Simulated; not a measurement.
ZnCdGa4S8: Quadrupolar parameters

The cell is a Materials Project structure (computed, not necessarily an observed phase), taken as it stands.

```cif
data_ZnCdGa4S8
_symmetry_space_group_name_H-M 'P-4'
_symmetry_Int_Tables_number 81
_cell_length_a 5.5105
_cell_length_b 5.5105
_cell_length_c 10.4121
_cell_angle_alpha 90.000
_cell_angle_beta 90.000
_cell_angle_gamma 90.000
loop_
_atom_site_label
_atom_site_type_symbol
_atom_site_symmetry_multiplicity
_atom_site_Wyckoff_symbol
_atom_site_fract_x
_atom_site_fract_y
_atom_site_fract_z
Zn Zn 1 d 0.5000 0.5000 0.5000
Cd Cd 1 a 0.0000 0.0000 0.0000
Ga3 Ga 1 c 0.5000 0.5000 0.0000
Ga4 Ga 1 b 0.0000 0.0000 0.5000
Ga5 Ga 2 g 0.0000 0.5000 0.2536
S7 S 4 h 0.2437 0.7551 0.3725
S8 S 4 h 0.7329 0.2688 0.8624
```

One atom of each set is listed.

Level of theory: DFT, PBE, plane waves and PAW, scalar-relativistic, 420 eV cutoff, Γ-centred 5×5×3 k-points, Fermi–Dirac smearing 0.02 eV.

C_Q = eQV_zz/h, which is 24.18 MHz for Q = 1 b and V_zz = 10²¹ V/m²; η = (V_xx − V_yy)/V_zz.

Zn-67: I = 5/2, Q = 122.0 mb; Ga-69: I = 3/2, Q = 171.0 mb; 33S: I = 3/2, Q = -69.40 mb. Q values from Pyykkö, Mol. Phys. 116, 1328 (2018).

Question: Give the quadrupolar parameters of the distinct sites.

Answer: 

```json
{"site": "Zn", "atoms": "1", "first shell": "4 S at 2.39 Å", "V_zz (10²¹ V/m²)": "1.95", "η": "0.00", "C_Q (MHz)": "5.75"}
{"site": "Cd", "atoms": "1", "first shell": "4 S at 2.53 Å", "V_zz (10²¹ V/m²)": "2.29", "η": "0.00", "C_Q (MHz)": "–"}
{"site": "Ga3", "atoms": "1", "first shell": "4 S at 2.31 Å", "V_zz (10²¹ V/m²)": "-1.41", "η": "0.00", "C_Q (MHz)": "-5.82"}
{"site": "Ga4", "atoms": "1", "first shell": "4 S at 2.32 Å", "V_zz (10²¹ V/m²)": "1.15", "η": "0.00", "C_Q (MHz)": "4.75"}
{"site": "Ga5", "atoms": "2", "first shell": "4 S at 2.30–2.31 Å", "V_zz (10²¹ V/m²)": "-0.84", "η": "0.59", "C_Q (MHz)": "-3.48"}
{"site": "S7", "atoms": "4", "first shell": "2 Ga at 2.31–2.32 Å, 1 Zn at 2.39 Å", "V_zz (10²¹ V/m²)": "-10.86", "η": "0.38", "C_Q (MHz)": "18.2"}
{"site": "S8", "atoms": "4", "first shell": "2 Ga at 2.30–2.31 Å, 1 Cd at 2.53 Å", "V_zz (10²¹ V/m²)": "-9.25", "η": "0.74", "C_Q (MHz)": "15.5"}
```

An axis of threefold or higher order runs through Zn, Cd, Ga3 and Ga4, so V_zz lies along it and η is zero. At S7 V_zz stands upright on the plane through its three neighbours (within 10°).

Cd has no stable isotope with a ground-state quadrupole moment in the table, so no C_Q is given.

Without spin–orbit coupling (the program notes it for Cd) the gradients can shift by some per cent, and by up to a factor of two, as the program warns.

Cost: the run behind this (14 atoms in its input) took 61 s of wall time on one thread of Arm Neoverse V1. Command: `dft run input.yaml --threads 1 --pin off --max-ram 2560MiB --backend cpu --events-out ev --progress --plain --runs-dir out`. The host was shared with other jobs. The program was a development build.
